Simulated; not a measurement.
Method: DFT r2SCAN, scalar-relativistic, plane waves, PAW. Settings: cutoff 500 eV, Γ-centred meshes no coarser than 0.19 Å⁻¹ for metals and 0.3 Å⁻¹ for insulators (2π included), Gaussian smearing.

Temperature and zero-point effects are left out. Larger cells and other orderings weren't all tried, so the list isn't exhaustive. For metals, differences of a few meV/atom aren't resolved. Spin–orbit coupling is left out. No run is spin-polarised.

6 distinct structures were compared, and only named types are asked about.

(1) Which is lower for BiTe, the zinc blende or the rock salt structure, and by how much?

## Answers

(1) The rock salt structure, by 297 meV/atom. It takes 33.8 Å³/atom against 46.4.

Run times: 10 of the runs behind this (r2SCAN cell relaxation) needed 38 s to 9.3 min of wall time each (median 97 s), on 1 to 2 threads of Arm Neoverse V2 or Intel Xeon 6975P-C (Granite Rapids), where recorded. Some shared hosts; development build.
